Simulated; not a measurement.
# Calculated gradients around a point defect for CdS with Cl replacing S

Defect: Cl replacing S, cell charge +1, 54 atoms; a supercell of CdS (zinc blende type, F-43m) built from a COD entry, with the ions relaxed around the defect (PBE).

Space group F-43m (No. 216); a = 17.4990 Å.

| site | Wyckoff | site symmetry | x | y | z |
| --- | --- | --- | --- | --- | --- |
| Cd1 | 16e | .3m | 0.4095 | 0.0905 | 0.4095 |
| Cd3 | 24g | 2.mm | 0.7500 | 0.0836 | 0.7500 |
| Cd5 | 48h | ..m | 0.7515 | 0.9169 | 0.5831 |
| Cd14 | 4d | -43m | 0.7500 | 0.7500 | 0.7500 |
| Cd18 | 16e | .3m | 0.0833 | 0.5833 | 0.9167 |
| Cl | 4a | -43m | 0.5000 | 0.0000 | 0.5000 |
| S29 | 48h | ..m | 0.6669 | 0.9986 | 0.6669 |
| S32 | 16e | .3m | 0.8332 | 0.8332 | 0.6668 |
| S36 | 16e | .3m | 0.1666 | 0.6666 | 0.8334 |
| S42 | 24f | 2.mm | 0.0000 | 0.6663 | 0.0000 |

One atom of each set is listed; the run and its k-mesh use a cell of 54 atoms with edges of 12.37, 12.37, 12.37 Å.

Method: Kohn–Sham DFT, PBE, plane waves and PAW, scalar-relativistic, 420 eV cutoff, Γ-centred 2×2×2 k-points, Fermi–Dirac smearing 0.01 eV, cell charge +1.

V_zz is the principal component of the electric field gradient with the largest magnitude, η = (V_xx − V_yy)/V_zz and C_Q = eQV_zz/h.

Moments used: Q(35Cl) = -81.12 mb; Q(33S) = -69.40 mb. A dash for C_Q marks nuclei without such a moment.

(1) What gradients do the nuclei at and around the defect feel?

## Answers

(1) The run is not spin-polarised.

```
site  atoms alike  distance (Å)  to the next image (Å)  V_zz (10²¹ V/m²)     η  C_Q (MHz)
  Cl            1          0.00                  12.37              0.00     –          0
 Cd1            4          2.74                  10.26             15.61  0.00          –
 S29           12          4.13                   8.24              1.30  0.16      -2.19
 Cd5           12          4.86                   8.62              1.10  1.00          –
 S42            6          5.84                   9.22              0.26  0.18     -0.429
 Cd3            6          6.36                   6.36              0.86  0.66          –
 S36            4          7.14                   7.14             -0.29  0.00      0.491
 S32            4          7.14                   7.14            -0.062  0.00      0.104
Cd14            1          7.58                   7.58              0.00     –          –
Cd18            4          7.58                   7.58              0.14  0.00          –
```

In the pure host every site is cubic and has no gradient, so all of these come from the defect and its images.

The impurity has 4 Cd at 2.74 Å.

The defect repeats with the cell of 54 atoms, so it feels its images. Cd3, S36, S32, Cd14 and Cd18 lie about as near to a second image as to the first, so V_zz and η there (zeros too) aren't those beside a lone defect. The relaxation keeps the site symmetry -43m of the start, so the impurity can't leave its site; a start off the site could end lower. A uniform background compensates the cell's charge. Without spin–orbit coupling (the program notes it for Cd) the gradients can shift by some per cent, and by up to a factor of two as the program warns. Where η is near 1 the sign of V_zz means little.

A run of the calculation behind this (54 atoms in its input) took 3 min of wall time on 4 threads of Arm Neoverse V2, with a peak memory of 6.7 GiB. The command was `dft run input.yaml --threads 4 --pin off --max-ram 8192MiB --backend cpu --events-out ev --progress --plain --runs-dir out`. The machine was shared, and the program was a development build.
